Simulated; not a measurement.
Crystal: SnS.

```
CELL_PARAMETERS angstrom
11.20000 0.00000 0.00000
0.00000 3.98700 0.00000
0.00000 0.00000 4.33400
ATOMIC_POSITIONS crystal
Sn 0.88060 0.75000 0.88020
Sn 0.61940 0.25000 0.38020
Sn 0.38060 0.75000 0.61980
Sn 0.11940 0.25000 0.11980
S 0.14920 0.75000 0.52070
S 0.35080 0.25000 0.02070
S 0.64920 0.75000 0.97930
S 0.85080 0.25000 0.47930
```

```yaml
Program: an electronic-structure code
Task: relaxation of cell and atoms
Functional: revPBE
Dispersion: D3(BJ)
Potentials_or_basis: built-in PAW
Cutoff: "420 eV (not typed: the program's choice for these potentials)"
k_mesh: 3 × 7 × 6
Occupations: fermi-dirac, width 0.05 eV
Spin: no spin polarisation
```

At the start: volume 24.19 Å³/atom.

Task: How do energy, volume and symmetry change on relaxing?

Result: It ends after 6 steps and the volume is 23.17 Å³/atom (-4.2 %); space group Pnma (No. 62, to 0.05 Å).

Step by step:
```
step  energy change (eV)  largest force (eV/Å)  volume (Å³)
   1              0.0000                0.1737       193.53
   2             -0.0430                0.0616       187.87
   3             -0.0510                0.0308       185.77
   4             -0.0530                0.0137       185.53
   5             -0.0531                0.0005       185.39
   6             -0.0515                0.0005       185.39
```

Final structure:
```
Sn S
1.0
    11.07685    0.00000    0.00000
     0.00000    3.98746    0.00000
     0.00000    0.00000    4.19736
Sn S
4 4
Direct
  0.88250 0.75000 0.89857
  0.61750 0.25000 0.39857
  0.38250 0.75000 0.60143
  0.11750 0.25000 0.10143
  0.14663 0.75000 0.52318
  0.35337 0.25000 0.02318
  0.64663 0.75000 0.97682
  0.85337 0.25000 0.47682
```

Caveat: the plane-wave basis is chosen anew once the cell has moved, so the energies of steps on either side of that aren't comparable; the PAW data sets come from PBE, with cores solved anew for the run's functional, which leaves a small shift of forces and pressure.

Cost: the revPBE+D3(BJ) cell relaxation behind this (8 atoms in its input) took 67 s (wall time) on 4 threads of Intel Xeon at 2.7 GHz, with a peak memory of 0.73 GiB. Launch command: `dft run input.yaml --threads 4 --pin off --max-ram 11264MiB --backend cpu --events-out ev --progress --plain --runs-dir out`. The host was shared, so the time is rough. The program was a development build.
